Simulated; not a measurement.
# HgTe — ²⁰¹Hg nuclear quadrupole resonance

Cell: a computed structure from the Materials Project (it need not be an observed phase), ions relaxed with PBE at fixed cell.

Space group P3_121 (No. 152); a = 4.6554, c = 10.4232 Å, γ = 120.00°.

```
site  Wyckoff  site symmetry       x       y       z
  Hg       3a            .2.  0.3288  0.3288  0.0000
  Te       3b            .2.  0.4781  0.4781  0.5000
```

One atom of each set is listed.

The numbers come from a DFT calculation (PBE, plane waves and PAW, scalar-relativistic, 420 eV cutoff, Γ-centred 8×8×4 k-points, Fermi–Dirac smearing 0.01 eV).

²⁰¹Hg: I = 3/2, Q = 387.0 mb (year-2017 value). Static lattice, zero field.

**Question.** Predict the zero-field ²⁰¹Hg lines of each site.

**Answer.** For I = 3/2 there is one line, ν = (|C_Q|/2)(1 + η²/3)^½.

```tsv
site	atoms	V_zz (10²¹ V/m²)	C_Q (MHz)	η	line frequencies (MHz)
Hg	3	-38.3	-358	0.11	179.5
```

At Hg V_zz points along the line of its two bonds (within 1°).

Spin–orbit coupling is left out, which by the program's warning shifts gradients at and beside heavy atoms such as Hg by some per cent, and by up to a factor of two.

The run behind this (6 atoms in its input) needed 2.1 min (wall time) on one thread of Arm Neoverse V2, with a peak memory of 0.68 GiB. Launch command: `dft run input.yaml --threads 1 --pin off --max-ram 3072MiB --backend cpu --events-out ev --progress --plain --runs-dir out`. The host was shared, so the time is rough. The program was a development build.
